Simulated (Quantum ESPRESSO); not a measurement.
# HfPbO3 (Pm-3m) in Quantum ESPRESSO: a series of runs

Runs on HfPbO3. Level: PBEsol+U. Tasks: single point.

All numbers are computed with Quantum ESPRESSO 7.5; they aren't measurements. Logs are shortened: lines on timing, memory, paths and dates and some standing lists are left out, and cuts for length are marked.

## Step 1: The crystal as given

Symmetry: Pm-3m, No. 221, cubic system. Conventional cell: a = 4.155 Å, b = 4.155 Å, c = 4.155 Å, α = 90.00°, β = 90.00°, γ = 90.00°. Pb (site symmetry m-3m) has 12 O at 2.94 Å as nearest neighbours. Hf (site symmetry m-3m) is surrounded by 6 O at 2.08 Å. O (site symmetry 4/mmm) has 2 Hf at 2.08 Å as nearest neighbours.

The cell comes from a database or a generator and needn't be the stable form of this composition.

## Step 2: Single point, PBEsol+U

Contents of pw.in:

```
&CONTROL
  calculation = 'scf'
  prefix = 'pwscf'
  outdir = './tmp'
  pseudo_dir = './pseudo'
  tprnfor = .true.
  tstress = .true.
  disk_io = 'low'
/
&SYSTEM
  ibrav = 0
  nat = 5
  ntyp = 3
  ecutwfc = 45
  ecutrho = 360
  nbnd = 34
  occupations = 'smearing'
  smearing = 'fd'
  degauss = 0.00367493
/
&ELECTRONS
  conv_thr = 1d-09
  electron_maxstep = 120
  mixing_beta = 0.3
/
ATOMIC_SPECIES
Pb   207.2000 pb_pbesol_v1.uspp.F.UPF
Hf   178.4900 hf_pbesol_v1.uspp.F.UPF
O     15.9990 o_pbesol_v1.2.uspp.F.UPF
CELL_PARAMETERS bohr
   7.8527210061    0.0000000000    0.0000000000
   0.0000000000    7.8527210061    0.0000000000
   0.0000000000    0.0000000000    7.8527210061
ATOMIC_POSITIONS bohr
Pb     0.0000000000    0.0000000000    0.0000000000
Hf     3.9263605030    3.9263605030    3.9263605030
O      3.9263605030    3.9263605030    0.0000000000
O      3.9263605030    0.0000000000    3.9263605030
O      0.0000000000    3.9263605030    3.9263605030
K_POINTS automatic
7 7 7 0 0 0
HUBBARD {ortho-atomic}
U Hf-5d 5.0
```

Contents of pp_density.in:

```
&INPUTPP
  prefix = 'pwscf'
  outdir = './tmp'
  filplot = 'density.dat'
  plot_num = 0
/
&PLOT
  nfile = 1
  filepp(1) = 'density.dat'
  iflag = 3
  output_format = 6
  fileout = 'density.cube'
/
```

Contents of pp_potential.in:

```
&INPUTPP
  prefix = 'pwscf'
  outdir = './tmp'
  filplot = 'potential.dat'
  plot_num = 11
/
&PLOT
  nfile = 1
  filepp(1) = 'potential.dat'
  iflag = 3
  output_format = 6
  fileout = 'potential.cube'
/
```

Potentials or basis: GBRV 1.5 PBEsol.

Launch:

```bash
$ OMP_NUM_THREADS=1 mpirun -n 2 pw.x -nk 2 -in pw.in > pw.out
$ OMP_NUM_THREADS=1 mpirun -n 1 pp.x -in pp_density.in > pp_density.out
$ OMP_NUM_THREADS=1 mpirun -n 1 pp.x -in pp_potential.in > pp_potential.out
```

pw.out:

```text
This program is part of the open-source Quantum ESPRESSO suite
     for quantum simulation of materials; please cite
[... 6 lines left out ...]
     using ibrav=0 with symmetry is DISCOURAGED, use correct ibrav instead

     K-points division:     npool     =       2
     Subspace diagonalization in iterative solution of the eigenvalue problem:
     a serial algorithm will be used

     G-vector sticks info
     --------------------
     sticks:   dense  smooth     PW     G-vecs:    dense   smooth      PW
     Sum        1765     885    261                55803    19837    3191

     Using Slab Decomposition

     bravais-lattice index     =            0
     lattice parameter (alat)  =       7.8527  a.u.
     unit-cell volume          =     484.2398 (a.u.)^3
     number of atoms/cell      =            5
     number of atomic types    =            3
     number of electrons       =        44.00
     number of Kohn-Sham states=           34
     kinetic-energy cutoff     =      45.0000  Ry
     charge density cutoff     =     360.0000  Ry
     scf convergence threshold =      1.0E-09
     mixing beta               =       0.3000
     number of iterations used =            8  plain     mixing
     Exchange-correlation= SLA  PW   PSX  PSC
                           (   1   4  10   8   0   0   0)
     Hubbard projectors: ortho-atomic
     Hubbard parameters of DFT+U (Dudarev formulation) in eV:
     U(Hf-5d) =  5.0000

     Internal variables: lda_plus_u =T, lda_plus_u_kind = 0

     Internal variables: orbital_resolved =F, hub_pot_fix =F, apply_U = F

     celldm(1)=   7.852721  celldm(2)=   0.000000  celldm(3)=   0.000000
     celldm(4)=   0.000000  celldm(5)=   0.000000  celldm(6)=   0.000000

     crystal axes: (cart. coord. in units of alat)
               a(1) = (   1.000000   0.000000   0.000000 )
               a(2) = (   0.000000   1.000000   0.000000 )
               a(3) = (   0.000000   0.000000   1.000000 )

     reciprocal axes: (cart. coord. in units 2 pi/alat)
               b(1) = (  1.000000  0.000000  0.000000 )
               b(2) = (  0.000000  1.000000  0.000000 )
               b(3) = (  0.000000  0.000000  1.000000 )

     PseudoPot. # 1 for Pb read from file:
     pb_pbesol_v1.uspp.F.UPF
     Pseudo is Ultrasoft + core correction, Zval = 14.0
     Generated by new atomic code, or converted to UPF format
     Using radial grid of  899 points,  6 beta functions with:
                l(1) =   0
                l(2) =   0
                l(3) =   1
                l(4) =   1
                l(5) =   2
                l(6) =   2
     Q(r) pseudized with  6 coefficients,  rinner =    1.000   1.000   1.000
                                                       1.000   1.000

     PseudoPot. # 2 for Hf read from file:
     hf_pbesol_v1.uspp.F.UPF
     Pseudo is Ultrasoft + core correction, Zval = 12.0
     Generated by new atomic code, or converted to UPF format
     Using radial grid of  921 points,  8 beta functions with:
                l(1) =   0
                l(2) =   0
                l(3) =   0
                l(4) =   1
[... 59 lines left out ...]

     Dense  grid:    55803 G-vectors     FFT dimensions: (  48,  48,  48)

     Smooth grid:    19837 G-vectors     FFT dimensions: (  36,  36,  36)

     Check: negative core charge=   -0.000004

     Initial potential from superposition of free atoms

     starting charge      41.9979, renormalised to      44.0000

     negative rho (up, down):  1.331E-01 0.000E+00

     STARTING HUBBARD OCCUPATIONS:

     =================== HUBBARD OCCUPATIONS ===================
     ------------------------ ATOM    2 ------------------------
     Tr[ns(  2)] =   2.00000
     eigenvalues:
       0.200  0.200  0.200  0.200  0.200
     eigenvectors (columns):
       1.000  0.000  0.000  0.000  0.000
       0.000  1.000  0.000  0.000  0.000
       0.000  0.000  1.000  0.000  0.000
       0.000  0.000  0.000  1.000  0.000
       0.000  0.000  0.000  0.000  1.000
     occupation matrix ns (before diag.):
       0.200  0.000  0.000  0.000  0.000
       0.000  0.200  0.000  0.000  0.000
       0.000  0.000  0.200  0.000  0.000
       0.000  0.000  0.000  0.200  0.000
       0.000  0.000  0.000  0.000  0.200

     Number of occupied Hubbard levels =    2.0000

     Atomic wfc used for Hubbard projectors are orthogonalized

     Starting wfcs are   34 randomized atomic wfcs

     Self-consistent Calculation

     iteration #  1     ecut=    45.00 Ry     beta= 0.30
     Davidson diagonalization with overlap
     ethr =  1.00E-02,  avg # of iterations =  4.8

     =================== HUBBARD OCCUPATIONS ===================
     ------------------------ ATOM    2 ------------------------
     Tr[ns(  2)] =   1.18856
     eigenvalues:
       0.078  0.078  0.078  0.180  0.180
     eigenvectors (columns):
      -0.000 -0.000 -0.000  0.458 -0.889
      -0.284  0.644 -0.710 -0.000 -0.000
      -0.362  0.613  0.702 -0.000 -0.000
       0.000  0.000  0.000 -0.889 -0.458
       0.888  0.457  0.059  0.000 -0.000
     occupation matrix ns (before diag.):
[... 94 lines left out ...]
     iteration # 11     ecut=    45.00 Ry     beta= 0.30
     Davidson diagonalization with overlap
     ethr =  6.26E-11,  avg # of iterations =  2.8

     negative rho (up, down):  1.355E-01 0.000E+00

     End of self-consistent calculation

     =================== HUBBARD OCCUPATIONS ===================
     ------------------------ ATOM    2 ------------------------
     Tr[ns(  2)] =   1.78253
     eigenvalues:
       0.126  0.126  0.126  0.256  0.256
     eigenvectors (columns):
      -0.000 -0.000 -0.000  0.295 -0.956
      -0.276  0.591 -0.758 -0.000  0.000
      -0.368  0.663  0.652 -0.000 -0.000
       0.000  0.000  0.000 -0.956 -0.295
       0.888  0.459  0.034  0.000 -0.000
     occupation matrix ns (before diag.):
       0.256 -0.000  0.000  0.000  0.000
      -0.000  0.126 -0.000  0.000  0.000
       0.000 -0.000  0.126  0.000  0.000
       0.000  0.000  0.000  0.256 -0.000
[... 158 lines left out ...]
   -51.0651 -19.8836 -19.8833 -19.8833  -6.2407  -6.2156  -6.2156  -5.8569
    -5.8569  -5.3008  -5.2668  -5.2668   3.4605   5.2587   5.5660   5.5660
     6.0257   6.1963   6.1963   9.7011   9.7011   9.7286  14.9247  15.3527
    15.3527  18.3031  18.3822  18.3822  18.9447  20.3583  20.3583  20.7365
    23.3870  23.3870

     the Fermi energy is    10.9185 ev

!    total energy              =    -419.33288439 Ry
     estimated scf accuracy    <          2.5E-10 Ry
     smearing contrib. (-TS)   =      -0.00000000 Ry
     internal energy E=F+TS    =    -419.33288439 Ry

     The total energy is F=E-TS. E is the sum of the following terms:
     one-electron contribution =     -67.04212045 Ry
     hartree contribution      =      62.32736780 Ry
     xc contribution           =    -160.01048485 Ry
     ewald contribution        =    -254.86936485 Ry
     Hubbard energy            =       0.26171797 Ry

     convergence has been achieved in  11 iterations

     negative rho (up, down):  1.355E-01 0.000E+00

     Forces acting on atoms (cartesian axes, Ry/au):

     atom    1 type  1   force =     0.00000000    0.00000000    0.00000000
     atom    2 type  2   force =     0.00000000    0.00000000    0.00000000
     atom    3 type  3   force =     0.00000000    0.00000000    0.00000000
     atom    4 type  3   force =     0.00000000    0.00000000    0.00000000
     atom    5 type  3   force =     0.00000000    0.00000000    0.00000000

     Total force =     0.000000     Total SCF correction =     0.000000

     Computing stress (Cartesian axis) and pressure

     negative rho (up, down):  1.355E-01 0.000E+00
          total   stress  (Ry/bohr**3)                   (kbar)     P=      -17.67
  -0.00012013   0.00000000   0.00000000          -17.67        0.00        0.00
   0.00000000  -0.00012013   0.00000000            0.00      -17.67        0.00
   0.00000000   0.00000000  -0.00012013            0.00        0.00      -17.67

=------------------------------------------------------------------------------=
   JOB DONE.
=------------------------------------------------------------------------------=
```

pp_density.out:

```text
This program is part of the open-source Quantum ESPRESSO suite
     for quantum simulation of materials; please cite
         "P. Giannozzi et al., J. Phys.:Condens. Matter 21 395502 (2009);
         "P. Giannozzi et al., J. Phys.:Condens. Matter 29 465901 (2017);
         "P. Giannozzi et al., J. Chem. Phys. 152 154105 (2020);
     in publications or presentations arising from this work. More details at

     IMPORTANT: XC functional enforced from input :
     Exchange-correlation= PBESOL
                           (   1   4  10   8   0   0   0)
     Any further DFT definition will be discarded
     Please, verify this is what you really want

     G-vector sticks info
     --------------------
     sticks:   dense  smooth     PW     G-vecs:    dense   smooth      PW
     Sum        1765     885    261                55803    19837    3191

     Using Slab Decomposition

     Check: negative core charge=   -0.000004

     negative rho (up, down):  1.355E-01 0.000E+00

     Calling punch_plot, plot_num =   0
     Writing data to file  density.dat
     Reading data from file  density.dat

     Writing data to be plotted to file density.cube
     Plot Type: 3D                     Output format: Gaussian cube

=------------------------------------------------------------------------------=
   JOB DONE.
=------------------------------------------------------------------------------=
```

pp_potential.out:

```text
This program is part of the open-source Quantum ESPRESSO suite
     for quantum simulation of materials; please cite
         "P. Giannozzi et al., J. Phys.:Condens. Matter 21 395502 (2009);
         "P. Giannozzi et al., J. Phys.:Condens. Matter 29 465901 (2017);
         "P. Giannozzi et al., J. Chem. Phys. 152 154105 (2020);
     in publications or presentations arising from this work. More details at

     IMPORTANT: XC functional enforced from input :
     Exchange-correlation= PBESOL
                           (   1   4  10   8   0   0   0)
     Any further DFT definition will be discarded
     Please, verify this is what you really want

     G-vector sticks info
     --------------------
     sticks:   dense  smooth     PW     G-vecs:    dense   smooth      PW
     Sum        1765     885    261                55803    19837    3191

     Using Slab Decomposition

     Check: negative core charge=   -0.000004

     negative rho (up, down):  1.355E-01 0.000E+00

     Calling punch_plot, plot_num =  11
     Writing data to file  potential.dat
     Reading data from file  potential.dat

     Writing data to be plotted to file potential.cube
     Plot Type: 3D                     Output format: Gaussian cube

=------------------------------------------------------------------------------=
   JOB DONE.
=------------------------------------------------------------------------------=
```

Wall time 42 s (2 MPI ranks of AMD EPYC 7R43 (Zen 3), shared host); peak memory 0.54 GiB.

What came out:

| Item | Value |
| --- | --- |
| Free energy | -5705.3145 eV |
| Pressure | -1.8 GPa |
| Band gap on the k mesh | 2.54 eV, indirect (least direct gap 2.71 eV) |

Eigenvalues of the final occupation matrices:
```csv
site,spin,trace,eigenvalues
Hf 2 5d,each,0.89,0.13 0.13 0.13 0.26 0.26
```

Caveat: spin-orbit coupling is left out, which as a rule narrows the gap of such compounds by several tenths of an eV; an odd mesh through Γ misses points on the zone boundary, where band edges often lie.

## Step 3: Single point, PBEsol+U

pw.in, as its differences from that of step 2:

```diff
@@ -7,3 +7,3 @@
   tstress = .true.
-  disk_io = 'low'
+  disk_io = 'nowf'
 /
@@ -42,2 +42,2 @@
 HUBBARD {ortho-atomic}
-U Hf-5d 5.0
+U Hf-5d 6.0
```

Potentials or basis: GBRV 1.5 PBEsol.

Launch:

```bash
$ OMP_NUM_THREADS=1 mpirun -n 2 pw.x -nk 2 -in pw.in > pw.out
```

It took 39 s on 2 MPI ranks of AMD EPYC 7R43 (Zen 3), shared host; peak memory 0.56 GiB.

The run converged. Its results:

```
Free energy            : -5704.6109 eV
Pressure               : -1.0 GPa
Band gap on the k mesh : 2.53 eV, indirect (least direct gap 2.70 eV)
```

Levels at points of the mesh, in eV from the valence-band top:
```csv
k point,band 19,band 20,band 21,band 22,band 23,band 24,band 25,band 26
"(0.00, 0.00, 0.00)",-0.94,-0.53,-0.53,-0.53,5.71,5.71,5.71,6.43
```

Eigenvalues of the final occupation matrices:
```tsv
site	spin	trace	eigenvalues
Hf 2 5d	each	0.87	0.12 0.12 0.12 0.25 0.25
```

Caveat: spin-orbit coupling is left out, which as a rule narrows the gap of such compounds by several tenths of an eV; an odd mesh through Γ misses points on the zone boundary, where band edges often lie.

[end of part 1 of 2]
